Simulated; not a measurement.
**ZnS with nitrogen replacing S: do the settings matter for the field gradients?**

This input was run with an electronic-structure code:

```yaml
crystal:
  lattice:
    - [5.73405, 3.310555311, 0.0]
    - [-5.73405, 3.310555311, 0.0]
    - [0.0, 0.0, 12.52]
  atoms:
    - { symbol: Zn, position: [2.05663e-05, 0.0001923487, 0.0286117729] }
    - { symbol: Zn, position: [0.3336541908, 0.6668361466, 0.0040785047] }
    - { symbol: Zn, position: [0.6669870618, 0.3335040952, 0.0040723908] }
    - { symbol: Zn, position: [0.0015701228, 0.0002537031, 0.5008522443] }
    - { symbol: Zn, position: [0.3348604905, 0.6670161433, 0.4943533903] }
    - { symbol: Zn, position: [0.6680522812, 0.3334659601, 0.494352308] }
    - { symbol: Zn, position: [0.2863924585, 0.2857958865, 0.2376878337] }
    - { symbol: Zn, position: [0.7148939671, 0.0001972232, 0.2374861077] }
    - { symbol: Zn, position: [0.0008072885, 0.7147849968, 0.2376516779] }
    - { symbol: Zn, position: [0.334108789, 1.0002051852, 0.7535048977] }
    - { symbol: Zn, position: [0.6674422101, 0.666860254, 0.7534398625] }
    - { symbol: Zn, position: [0.0007862543, 0.3335761889, 0.7534465156] }
    - { symbol: "N", position: [0.0006673989, 0.0002482508, 0.1868771752], spin: 1.0 }
    - { symbol: S, position: [0.3342826925, 0.6668909934, 0.1903563181] }
    - { symbol: S, position: [0.6676702362, 0.333645823, 0.1903516693] }
    - { symbol: S, position: [0.0008228673, 0.0002311504, 0.6885031447] }
    - { symbol: S, position: [0.3342053677, 0.6669348627, 0.6860294955] }
    - { symbol: S, position: [0.6674720052, 0.3334844658, 0.6860290698] }
    - { symbol: S, position: [0.330561131, 0.3294095594, 0.4321882533] }
    - { symbol: S, position: [0.6725079121, 0.0002629347, 0.4321897205] }
    - { symbol: S, position: [0.001415751, 0.6710979827, 0.4322140564] }
    - { symbol: S, position: [0.3278008254, 1.0001604656, 0.9419580697] }
    - { symbol: S, position: [0.6728555235, 0.6726392358, 0.9418753401] }
    - { symbol: S, position: [0.0003771335, 0.3277226098, 0.9418901814] }
magnetization:
  spin_polarized: true
kpoints:
  mp_grid: { grid: [3, 3, 2] }
scf:
  occupations: { method: tetrahedron_uncorrected }
hamiltonian:
  xc: pbe
  pseudopotentials: { kind: paw }
output:
  forces: true
  stress: true
  populations: true
  efg:
    quadrupole_moments_barn: { Zn: 0.122, "N": 0.02044, S: -0.0694 }
    contact_densities: true
basis:
  ecutwfc: "500 eV"
```

```sh
dft run input.yaml --threads 4 --pin off --max-ram 8192MiB --backend cpu --events-out ev --progress --plain --runs-dir out
```

It converged. Of its output the block on the nuclei alone is shown, without the SCF iterations, energies, forces and stress (one atom of each set, the first 14 sets):

```
--- PAW observables at the nuclei: V_zz in 10²¹ V/m², potentials from the cell's mean, atoms counted from 1 ---
  atom   1  Zn V_zz =    -6.977522   η = 0.0098   by run symmetry: allowed   C_q = -20.5833 MHz
            electrostatic potential = -3941.403844 V   contact ρ = 166603.877373 e/Å³   contact ρ_s (e/Å³): all electrons -0.000003, valence -0.000004
  atom   2  Zn V_zz =    -0.844007   η = 0.0286   by run symmetry: allowed   C_q = -2.4898 MHz
            electrostatic potential = -3941.182736 V   contact ρ = 166604.088221 e/Å³   contact ρ_s (e/Å³): all electrons +0.000042, valence +0.000041
  atom   4  Zn V_zz =    +0.248657   η = 0.0693   by run symmetry: allowed   C_q = +0.7335 MHz
            electrostatic potential = -3941.176169 V   contact ρ = 166604.104008 e/Å³   contact ρ_s (e/Å³): all electrons +0.000026, valence +0.000026
  atom   5  Zn V_zz =    +1.209284   η = 0.0155   by run symmetry: allowed   C_q = +3.5673 MHz
            electrostatic potential = -3941.129194 V   contact ρ = 166603.269413 e/Å³   contact ρ_s (e/Å³): all electrons +0.000020, valence +0.000019
  atom   7  Zn V_zz =    -6.579417   η = 0.0216   by run symmetry: allowed   C_q = -19.4089 MHz
            electrostatic potential = -3941.396665 V   contact ρ = 166603.395031 e/Å³   contact ρ_s (e/Å³): all electrons +0.000005, valence +0.000005
  atom   8  Zn V_zz =    -6.540626   η = 0.0344   by run symmetry: allowed   C_q = -19.2945 MHz
            electrostatic potential = -3941.397360 V   contact ρ = 166603.402708 e/Å³   contact ρ_s (e/Å³): all electrons +0.000007, valence +0.000007
  atom  10  Zn V_zz =    -0.351215   η = 0.3593   by run symmetry: allowed   C_q = -1.0361 MHz
            electrostatic potential = -3941.085513 V   contact ρ = 166603.503034 e/Å³   contact ρ_s (e/Å³): all electrons +0.000020, valence +0.000020
  atom  11  Zn V_zz =    -0.333290   η = 0.3245   by run symmetry: allowed   C_q = -0.9832 MHz
            electrostatic potential = -3941.085329 V   contact ρ = 166603.504855 e/Å³   contact ρ_s (e/Å³): all electrons +0.000020, valence +0.000019
  atom  13  N  V_zz =    -0.611204   η = 0.0252   by run symmetry: allowed   C_q = -0.3021 MHz
            electrostatic potential = -513.264238 V   contact ρ = 1415.204993 e/Å³   contact ρ_s (e/Å³): all electrons +0.000041, valence +0.000045
  atom  14  S  V_zz =    -1.811582   η = 0.0075   by run symmetry: allowed   C_q = +3.0400 MHz
            electrostatic potential = -1632.620579 V   contact ρ = 19767.126336 e/Å³   contact ρ_s (e/Å³): all electrons -0.000022, valence -0.000023
  atom  16  S  V_zz =    +0.767148   η = 0.0042   by run symmetry: allowed   C_q = -1.2873 MHz
            electrostatic potential = -1632.537947 V   contact ρ = 19765.548394 e/Å³   contact ρ_s (e/Å³): all electrons -0.000007, valence -0.000007
  atom  17  S  V_zz =    +0.952012   η = 0.0071   by run symmetry: allowed   C_q = -1.5976 MHz
            electrostatic potential = -1632.520391 V   contact ρ = 19765.780518 e/Å³   contact ρ_s (e/Å³): all electrons -0.000005, valence -0.000005
  atom  19  S  V_zz =    -0.979050   η = 0.6176   by run symmetry: allowed   C_q = +1.6429 MHz
            electrostatic potential = -1632.641635 V   contact ρ = 19766.031280 e/Å³   contact ρ_s (e/Å³): all electrons -0.000008, valence -0.000009
  atom  20  S  V_zz =    -0.974563   η = 0.5964   by run symmetry: allowed   C_q = +1.6354 MHz
            electrostatic potential = -1632.643178 V   contact ρ = 19766.033499 e/Å³   contact ρ_s (e/Å³): all electrons -0.000008, valence -0.000009
```

Question: Can these gradients be trusted, and how do they compare with a run on standard settings?

Answer: As results of these settings, within the limits told below. Against the standard input the change is `scf.occupations.width`: 0.01 → not typed; `scf.occupations.method`: fermi_dirac → tetrahedron_uncorrected; `basis.ecutwfc`: not typed → 500 eV. A site carries the number of its first atom; V_zz in 10²¹ V/m².

| site | atom | V_zz standard | η standard | V_zz here | η here |
| --- | --- | --- | --- | --- | --- |
| Zn1 | 1 | -7.10 | 0.01 | -6.98 | 0.01 |
| Zn8 | 8 | -6.62 | 0.05 | -6.54 | 0.03 |
| Zn10 | 10 | -0.47 | 0.38 | -0.35 | 0.36 |
| Zn11 | 11 | -0.45 | 0.36 | -0.33 | 0.32 |
| N | 13 | -0.49 | 0.07 | -0.61 | 0.03 |
| S14 | 14 | -1.62 | 0.01 | -1.81 | 0.01 |
| S16 | 16 | 0.49 | 0.00 | 0.77 | 0.00 |
| S17 | 17 | 0.70 | 0.01 | 0.95 | 0.01 |
| S19 | 19 | -1.14 | 0.30 | -0.98 | 0.62 |
| S20 | 20 | -1.14 | 0.29 | -0.97 | 0.60 |
| S22 | 22 | 1.47 | 0.82 | 1.34 | 0.84 |
| S23 | 23 | 1.44 | 0.82 | 1.34 | 0.83 |

The largest change of V_zz is on S16, from 0.49 to 0.77. In per cent, |V_zz| changes by -2 to -1 on Zn (all sites that start above 2). Where |V_zz| stays above 0.1, η moves most on S19, from 0.30 to 0.62. The table leaves out 4 of the 16 sites, with |V_zz| up to 6.69; their tensors move by 0.13 at most along any direction. The statements above cover all sites. New warnings: band table not solved further.

On the reference run: The defect repeats with the cell of 24 atoms, so it feels its images: sites between two images don't show the values beside a lone defect, and zeros or small values of η there can come from the images' arrangement. S and Zn carry a gradient in the pure host already, so the values there aren't the defect's effect alone. The centre was started off its lattice site, so that it could distort. The defect cell has no gap above 0.1 eV on its mesh, so the values can hang on the smearing and the k-mesh. The start moments die out, and the run ends without spin.

Timing: of two timed runs behind this (inputs of 24 atoms), the shorter needed 2 min of wall time and the longer 5.3 min, on 4 threads of Arm Neoverse V1. The machines were shared with other jobs. The program was a development build.
